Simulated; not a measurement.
The system is FeSb.

```
Sb Fe
1.0
     4.06000    0.00000    0.00000
    -2.03000    3.51606    0.00000
     0.00000    0.00000    5.13000
Sb Fe
2 2
Direct
  0.66667 0.33333 0.75000
  0.33333 0.66667 0.25000
  0.00000 0.00000 0.50000
  0.00000 0.00000 0.00000
```

Program: an electronic-structure code. Alike in all runs: task single point; potentials or basis built-in PAW; spin collinear, ferromagnetic start; cell as given; k mesh 4 × 4 × 3; cutoff (eV) 500; smearing fermi-dirac 0.05 eV; the mesh is coarse, so values aren't converged.

Question: Order these runs on this cell by their pressure, lowest first.
A. level r2SCAN0 form with a typed share of exact exchange; share of exact exchange 0.5
B. level r2SCAN0 form with a typed share of exact exchange; share of exact exchange 0.35
C. level r2SCAN0 form with a typed share of exact exchange; share of exact exchange 0.1
D. level r2SCAN0 form with a typed share of exact exchange; share of exact exchange 0.15
E. level r2SCAN0; share of exact exchange 0.25

Answer: C (2.5 GPa), D (9.6 GPa), E (13.3 GPa), B (17.6 GPa), A (20.8 GPa).

Caveats: all runs use coarse meshes; the magnetic or orbital state may not be the lowest; only a ferromagnetic start was run, and an antiferromagnetic order may lie lower in energy; the PAW data sets come from PBE, with cores solved anew for the run's functional, which leaves a small shift of forces and pressure; the thresholds are loose for stress.

Run times: 5 timed runs behind this (inputs of 4 atoms) needed 60 s to 3.3 min of wall time each (median 2.9 min), on 2 threads of Intel Xeon Platinum 8488C (Sapphire Rapids). For example: r2SCAN0 single point, 3 min. Launch command: `dft run input.yaml --threads 2 --pin off --max-ram 5632MiB --backend cpu --events-out ev --progress --plain --runs-dir out`. The hosts were shared, so the times are rough. The program was a development build.
